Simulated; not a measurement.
NaBi:

```
CELL_PARAMETERS angstrom
3.40520 0.00000 0.00000
0.00000 3.40520 0.00000
0.00000 0.00000 4.86714
ATOMIC_POSITIONS crystal
Bi 0.00000 0.00000 0.00000
Na 0.50000 0.50000 0.50000
```

The cell is a database's computed one.

- Program: an electronic-structure code
- Task: single point
- Functional: PBE
- Potentials or basis: all-electron LAPW, scalar-relativistic
- Cutoff: 163 eV (chosen from the basis error)
- Basis error allowed: 0.001 eV/atom
- k mesh: 8 × 8 × 6
- Occupations: fermi-dirac, width 0.05 eV
- Spin: no spin polarisation

On this cell: pressure 0.9 GPa; largest force under 0.003 eV/Å; band gap on the k mesh none (metal or under the smearing width).

The same run follows on a disturbed copy (atoms moved at random, drawn with an rms of 0.05 Å):

```
CELL_PARAMETERS angstrom
3.40520 0.00000 0.00000
0.00000 3.40520 0.00000
0.00000 0.00000 4.86714
ATOMIC_POSITIONS crystal
Bi 0.01001 0.00366 0.99654
Na 0.50623 0.50353 0.50396
```

**Question.** What changes?

**Answer.** The energy (extrapolated to zero smearing) moves by +0.7 meV/atom; pressure 0.9 GPa; largest force 0.073 eV/Å; band gap on the k mesh none (metal or under the smearing width).

Forces on the atoms (eV/Å):
```
Bi  -0.011  0.000  0.072
Na   0.011  0.000 -0.072
```

Stress tensor (GPa, compression positive):
```
 1.00  0.00 -0.01
 0.00  1.00  0.00
-0.01  0.00  0.63
```

Caveats: spin-orbit coupling is left out, which moves the levels of the heavy elements.

Time and hardware: of two timed runs behind this (PBE single point; inputs of 2 atoms), the shorter needed 17 s of wall time and the longer 62 s, on one thread of Intel Xeon Platinum 8488C (Sapphire Rapids). Launch command: `dft run input.yaml --threads 1 --pin off --max-ram 3072MiB --backend cpu --events-out ev --progress --plain --runs-dir out`. The hosts were shared, and the program was a development build.
